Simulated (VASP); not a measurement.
PtRh:

```xyz
2
Lattice="1.3703 0.7911 4.4762 -1.3703 0.7911 4.4762 0.0000 -1.5822 4.4762" Properties=species:S:1:pos:R:3 pbc="T T T"
Pt    0.0000    0.0000    0.0000
Rh    0.0000    0.0000    6.7144
```

The cell comes from a database or a generator and needn't be the stable form of this composition.

```yaml
Program: VASP 6.6.1
Task: single point
Functional: PBE
Potentials_or_basis: VASP PAW PBE potentials, release 64 (Pt, Rh_pv)
Cutoff: 520 eV
k_mesh: 11 × 11 × 11
Occupations: fermi-dirac, width 0.05 eV
Spin: no spin polarisation
```

On this cell: pressure 5.1 GPa; largest force under 0.003 eV/Å; band gap on the k mesh none (metal or under the smearing width).

The same run follows on a disturbed copy (atoms moved at random, drawn with an rms of 0.05 Å):

```
Pt Rh
1.0
     1.37026    0.79112    4.47624
    -1.37026    0.79112    4.47624
     0.00000   -1.58224    4.47624
Pt Rh
1 1
Direct
  0.99921 0.02510 0.97479
  0.49806 0.50077 0.48608
```

What changes?

The energy (extrapolated to zero smearing) moves by +15.3 meV/atom; pressure 5.8 GPa; largest force 0.847 eV/Å; band gap on the k mesh none (metal or under the smearing width).

Forces on the atoms (eV/Å):
```
Pt   0.112 -0.137 -0.829
Rh  -0.112  0.137  0.829
```

Stress tensor (GPa, compression positive):
```
 5.65  0.13 -0.15
 0.13  6.00  0.32
-0.15  0.32  5.89
```

Of two timed runs behind this (PBE single point; inputs of 2 atoms), the shorter needed 2.7 min of wall time and the longer 12 min, on one MPI rank of Intel Xeon Platinum 8488C (Sapphire Rapids). Launch command: `mpirun -np 1 vasp_std > vasp.out`. The hosts were shared, so the times are rough.
